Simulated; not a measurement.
**K2PaF7: Electric field gradients**

The cell is a structure deposited in the COD, its atoms then relaxed with PBE in this cell.

Space group C2/c (No. 15); a = 13.7600, b = 6.7420, c = 8.1450 Å, β = 125.17°.

| site | Wyckoff | site symmetry | x | y | z |
| --- | --- | --- | --- | --- | --- |
| K | 8f | 1 | 0.3254 | 0.0074 | 0.2551 |
| Pa | 4e | 2 | 0.5000 | 0.5244 | 0.2500 |
| F7 | 4e | 2 | 0.5000 | 0.8522 | 0.2500 |
| F9 | 8f | 1 | 0.5763 | 0.6363 | 0.5670 |
| F13 | 8f | 1 | 0.3867 | 0.2761 | 0.0670 |
| F17 | 8f | 1 | 0.8220 | 0.1161 | 0.1465 |

One atom of each set is listed; the run and its k-mesh use a cell of 20 atoms with edges of 7.66, 7.66, 8.14 Å.

All values are calculated (DFT, r2SCAN, plane waves and PAW, scalar-relativistic, 500 eV cutoff, Γ-centred 4×4×3 k-points, Fermi–Dirac smearing 0.02 eV), not measured.

C_Q = eQV_zz/h, which is 24.18 MHz for Q = 1 b and V_zz = 10²¹ V/m²; η = (V_xx − V_yy)/V_zz.

39K: I = 3/2, Q = 60.30 mb; Pa-231: I = 3/2, Q = -1720 mb. Q values from Pyykkö, Mol. Phys. 116, 1328 (2018).

| site | atoms | first shell | V_zz (10²¹ V/m²) | η | C_Q (MHz) |
| --- | --- | --- | --- | --- | --- |
| K | 4 | 9 F at 2.64–3.00 Å; also 1 F at 3.43 Å | -1.45 | 0.87 | -2.11 |
| Pa | 2 | 9 F at 2.17–2.51 Å | 50.5 | 0.34 | -2099 |
| F7 | 2 | 1 Pa at 2.21 Å, 2 K at 2.64 Å | 4.41 | 0.31 | – |
| F9 | 4 | 1 Pa at 2.28 Å; also 1 Pa at 2.51 Å, 2 K at 2.73–3.00 Å | 4.37 | 0.91 | – |
| F13 | 4 | 1 Pa at 2.19 Å; also 3 K at 2.80–2.95 Å | 3.89 | 0.39 | – |
| F17 | 4 | 1 Pa at 2.17 Å; also 3 K at 2.68–2.80 Å | 4.07 | 0.69 | – |

At F13 and F17 V_zz points along its bond to Pa (within 4°) in each case. At F7 V_zz points along its shortest bond, to Pa (within 1°).

F has no stable isotope with a ground-state quadrupole moment in the table, so no C_Q is given.

Spin–orbit coupling is left out, which shifts gradients on Pa by tens of per cent.

The run behind this (20 atoms in its input) took 96 s on one thread of Intel Xeon 6975P-C (Granite Rapids). The command was `dft run input.yaml --threads 1 --pin off --max-ram 3072MiB --backend cpu --events-out ev --progress --plain --runs-dir out`. The host was shared with other jobs. The program was a development build.
